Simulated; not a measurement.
# CuTe (Pmmn): a series of runs, part 2 of 2

Earlier steps stand in the parts before.

## (6) Density of states, PBEsol+U

The input, input.yaml:

```yaml
crystal:
  lattice:
    - [3.155, 0.0, 0.0]
    - [0.0, 4.092, 0.0]
    - [0.0, 0.0, 6.956]
  atoms:
    - { symbol: Te, position: [0.5, 0.5, 0.7787] }
    - { symbol: Te, position: [0.0, 0.0, 0.2213] }
    - { symbol: Cu, position: [0.5, 0.0, 0.5473] }
    - { symbol: Cu, position: [0.0, 0.5, 0.4527] }
kpoints:
  mp_grid: { grid: [8, 7, 4] }
scf:
  occupations: { method: fermi_dirac, width: 0.05 }
hamiltonian:
  xc: pbesol
  pseudopotentials: { kind: all_electron, lapw: { basis_error: 0.002 } }
  hubbard:
    sites: [{ species: Cu, l: d, u_eff: 8 }]
    double_counting: fll
    projectors: ortho-atomic
output:
  forces: true
  stress: true
  eigenvalues: true
  dos: { projected: false, de: 0.1, e_range: [-14, 8] }
  hubbard: {}
```

Potentials or basis: all-electron LAPW, scalar-relativistic.

Run with:

```sh
$ dft run input.yaml --threads 2 --pin off --max-ram 8192MiB --backend cpu --events-out ev --progress --plain --runs-dir out
```

Output:

```text
Warning: RAYON_NUM_THREADS=2 ignored (pool sized by the plan → 2); use --threads N
Te: projections on atomic orbitals take those of the free atom 1s2 2s2 2p6 3s2 3p6 3d10 4s2 4p6 4d10 5s2 5p4, of charge +0.00 (hamiltonian.pseudopotentials.projection_atoms)
Cu: projections on atomic orbitals take those of the free atom 1s2 2s2 2p6 3s2 3p6 3d10 4s1, of charge +0.00 (hamiltonian.pseudopotentials.projection_atoms)
LAPW: plane waves up to 8.405 Å⁻¹, error target 2.0e-3 eV per atom; small_component_spin mean_spin; Cu in spheres of 1.285 Å, 19 of its electrons in bands, Dirac shells []; Te in spheres of 1.318 Å, 24 of its electrons in bands, Dirac shells [] (how accurate: hamiltonian.pseudopotentials.lapw.basis_error, Limitations)
Engine: dft, x86_64-unknown-linux-gnu
Pseudopotentials: kind: all_electron
Pseudopotential: Te, LAPW, valence charge 24, lapw/all_electron/scalar/gaussian/Te, Koelling and Harmon's equation, gaussian nucleus
Pseudopotential: Cu, LAPW, valence charge 19, lapw/all_electron/scalar/gaussian/Cu, Koelling and Harmon's equation, gaussian nucleus
Functional definition: PBEsol
  exchange = pbesol_x
  correlation = pbesol_c
Crystal: 4 atoms, lattice volume = 89.804 Å³
Basis set: ecut = 269.1711755837976 eV, 905 PW (Γ), exchange–correlation at level 2
[... 36 lines left out ...]
  E_smearing   = -0.011258  (= −TS)
  E_closure    = -0.000000  (closes the sum)
  E_atoms      = -459591.985698  (free atoms, spherical and without spin; not in F)
  Σ components = -459606.713392   (vs F -459606.713392, Δ=0.00e0)
  Basis errors (estimates in eV, not in F): energy 7.7e-4 per atom: plane waves 6.8e-4 (3.9e-4 summed), levels above the bands 2.3e-77, relativity 1.9e-8, radial functions 9.5e-5, core shells 3.5e-8; eigenvalues (radial functions only) 1.5e-6; not estimated: angular momenta, meshes, grids; target (lapw.basis_error) 2.0e-3; muffin-tin radii Cu 1.285 Å, Te 1.318 Å
--- Forces (eV/Å), atoms counted from 1 ---
  atom   1  Te    -0.00000000     0.00000000     0.01597195
  atom   2  Te     0.00000000     0.00000000    -0.01597195
  atom   3  Cu    -0.00000000     0.00000000    -0.12343267
  atom   4  Cu     0.00000000     0.00000000     0.12343267
  max |Σ_I F_I| component: 1.39e-17 eV/Å
--- Stress (GPa, compression-positive) ---
       -2.995743       0.000000      -0.000000
        0.000000      -1.057318      -0.000000
       -0.000000      -0.000000       0.241895
  P = ⅓ Tr σ = -1.2704 GPa (-12.704 kbar)
--- Band table (eV; the first three rows and the last of 60) ---
  k-point 0: bands = ["-147.2055", "-147.2052", "-98.7446", "-98.7396", "-97.3760", "-97.3758", "-97.2735", "-97.2730", "-97.2721", "-97.2716", "-56.3461", "-56.3238", "-56.3222", "-56.3059", "-56.2884", "-56.2670", "-24.8369", "-24.8364", "-24.7642", "-24.7633", "-24.7571", "-24.7564", "-24.6932", "-24.6915", "-24.6869", "-24.6856", "-0.7985", "0.1071", "5.1858", "5.4529", "5.7810", "6.0550", "6.4662", "6.5658", "6.7143", "6.8861", "6.9604", "7.1827", "7.5964", "9.6875", "11.1254", "12.1691", "13.8701", "14.1450", "14.8548", "15.4587", "16.1734", "17.4947", "19.5149", "20.0386", "20.8678", "21.4877"]
  k-point 1: bands = ["-147.2056", "-147.2051", "-98.7446", "-98.7396", "-97.3760", "-97.3758", "-97.2735", "-97.2730", "-97.2721", "-97.2716", "-56.3461", "-56.3238", "-56.3222", "-56.3059", "-56.2884", "-56.2670", "-24.8369", "-24.8364", "-24.7644", "-24.7631", "-24.7570", "-24.7564", "-24.6938", "-24.6909", "-24.6867", "-24.6858", "-0.6887", "-0.0550", "5.2468", "5.4985", "5.7658", "6.0550", "6.3643", "6.5646", "6.7202", "6.8861", "7.0366", "7.4840", "7.5964", "9.8526", "10.2379", "11.7858", "14.2789", "14.5795", "15.1316", "15.2559", "16.7665", "16.8694", "19.7410", "20.5504", "21.2248", "21.3850"]
  k-point 2: bands = ["-147.2056", "-147.2051", "-98.7447", "-98.7396", "-97.3760", "-97.3758", "-97.2735", "-97.2730", "-97.2721", "-97.2716", "-56.3461", "-56.3238", "-56.3222", "-56.3059", "-56.2884", "-56.2670", "-24.8368", "-24.8365", "-24.7646", "-24.7629", "-24.7568", "-24.7566", "-24.6942", "-24.6904", "-24.6863", "-24.6862", "-0.4245", "-0.3690", "5.2800", "5.5629", "5.7510", "6.0550", "6.2935", "6.5633", "6.7258", "6.8861", "7.0509", "7.5964", "8.0670", "9.2877", "10.0804", "11.3778", "14.5008", "14.9319", "14.9688", "15.4573", "16.8292", "17.4755", "19.8465", "19.9036", "20.3971", "20.9139"]
  k-point 59: bands = ["-147.2060", "-147.2060", "-98.7441", "-98.7441", "-97.3771", "-97.3771", "-97.2733", "-97.2733", "-97.2715", "-97.2715", "-56.3319", "-56.3319", "-56.3227", "-56.3227", "-56.2758", "-56.2758", "-24.7837", "-24.7837", "-24.7767", "-24.7767", "-24.7643", "-24.7643", "-24.6910", "-24.6910", "-24.6823", "-24.6823", "1.7861", "1.7861", "5.3732", "5.3732", "6.1944", "6.1944", "6.5632", "6.5632", "6.6586", "6.6586", "7.0657", "7.0657", "8.1862", "8.1862", "9.8667", "9.8667", "10.2641", "10.2641", "15.7136", "15.7136", "16.2527", "16.2527", "17.9880", "17.9880", "18.2086", "18.2086"]
Occupation matrices written to <dir>
--- Occupation matrices: 2 shells (run DFT+U table (ortho-atomic); ε = 4.73e-4) ---
  Cu2 d_3D: site group C2v (mm2)
  Cu2 d_3D -      Tr n = 4.9471  λ = 0.981 0.990 0.991 0.991 0.994  [yz 1.00 B2(1.00) | xy 1.00 A2(1.00) | 2× xz 0.50 A1(0.50) | x2-y2 1.00 A1(1.00)]
  Cu3 d_3D: site group C2v (mm2)
  Cu3 d_3D -      Tr n = 4.9471  λ = 0.981 0.990 0.991 0.991 0.994  [yz 1.00 B2(1.00) | xy 1.00 A2(1.00) | 2× xz 0.50 A1(0.50) | x2-y2 1.00 A1(1.00)]
  Tr n, λ and their labels are of the run-group-symmetrised matrices; stabiliser: 16 of 16 elements of G0×{1,Θ} (closed), max defect 2.6e-15 at τ = 1.0e-4
```

dos.tsv:

```text
# E-E_F[eV]	g_bin_mean(E)[states/eV]	N(E)
# format = dft-dos/2
# fermi_ev = 11.909647
# fermi_mp_grid = 8 7 4
# fermi_mp_shift = 0 0 0
# tetrahedron_fermi_ev = 11.969883
# g_bin_mean(E): the states in a bin one row spacing wide, centred on E, divided by that spacing. States that the method places at a single energy (under output.dos.method: tetrahedron, those of a tetrahedron whose four corners have one energy) are counted whole in the row whose bin holds that energy (on the edge of two bins, in the lower row). The sum of g_bin_mean over a run of rows, times the row spacing, is the number of states from half a spacing under the first of them to half a spacing over the last (a plain sum, not the trapezoid rule).
-14.000000	0.000000e0	5.200000e1
-13.900000	0.000000e0	5.200000e1
-13.800000	0.000000e0	5.200000e1
-13.700000	0.000000e0	5.200000e1
-13.600000	0.000000e0	5.200000e1
-13.500000	0.000000e0	5.200000e1
[... 213 lines left out ...]
7.900000	3.336125e0	9.854358e1
8.000000	2.976390e0	9.886661e1
```

Wall time 91 s (2 threads of Intel Xeon at 2.50GHz (Skylake/Cascade Lake), shared host); peak memory 0.83 GiB.

What came out:

- Free energy: -459606.7134 eV
- Pressure: -1.3 GPa
- Largest force: 0.123 eV/Å
- Band gap on the k mesh: none (metal or under the smearing width)

Forces in eV/Å, atoms in the order of the input:
```
Te   0.000  0.000  0.016
Te   0.000  0.000 -0.016
Cu   0.000  0.000 -0.123
Cu   0.000  0.000  0.123
```

Stress tensor (GPa, compression positive):
```
-3.00  0.00  0.00
 0.00 -1.06  0.00
 0.00  0.00  0.24
```

States per cell in windows of 0.5 eV (zero at the Fermi level; states under -8 eV left out):
```
from (eV)  total
     -8.0   0.00
     -7.5   0.00
     -7.0   0.51
     -6.5   4.58
     -6.0   5.46
     -5.5   5.92
     -5.0   3.73
     -4.5   1.32
     -4.0   1.21
     -3.5   0.69
     -3.0   0.67
     -2.5   1.38
     -2.0   1.36
     -1.5   1.35
     -1.0   1.05
     -0.5   0.73
      0.0   0.55
      0.5   0.30
      1.0   0.28
      1.5   0.36
      2.0   0.37
      2.5   0.68
      3.0   1.73
      3.5   1.24
      4.0   0.93
      4.5   0.82
      5.0   0.76
      5.5   0.80
      6.0   0.63
      6.5   1.13
```

Caveat: U is the effective U less J, on atomic orbitals that reach past the spheres; this functional lacks dispersion, which binds the layers, so the pressure and a relaxed spacing across them are unreliable; U without spin polarisation on a metal has little footing; the U is typed as a test and isn't derived for this compound. The run has no spin-orbit coupling, so splittings on Te are missing.

## (7) Summary

```tsv
level	U	gap on the mesh (eV)	pressure (GPa)	largest force (eV/Å)
PBEsol	-	none	-2.7	0.28
PBEsol+U	Cu d U = 2 eV	none	-2.5	0.21
PBEsol+U	Cu d U = 4 eV	none	-2.1	0.14
PBEsol+U	Cu d U = 6 eV	none	-1.7	0.13
PBEsol+U	Cu d U = 8 eV	none	-1.3	0.12
```

Alike in all rows: task density of states; potentials or basis all-electron LAPW, scalar-relativistic; no spin polarisation; cell as given; k mesh 8 × 7 × 4; cutoff (eV) 269; smearing fermi-dirac 0.05 eV; basis error allowed 0.002 eV/atom.

Every run on the cell as given and a fine mesh finds a metal. The pressure there spans -2.7 GPa (PBEsol) to -1.3 GPa (PBEsol+U); a positive pressure means that this level wants a larger cell, a negative one a smaller.

Caveats: this functional lacks dispersion, which binds the layers, so the pressure and a relaxed spacing across them are unreliable; U is the effective U less J, on atomic orbitals that reach past the spheres (some runs); U without spin polarisation on a metal has little footing (some runs); the U is typed as a test and isn't derived for this compound (some runs).

Compare energies only between runs with the same functional and basis.
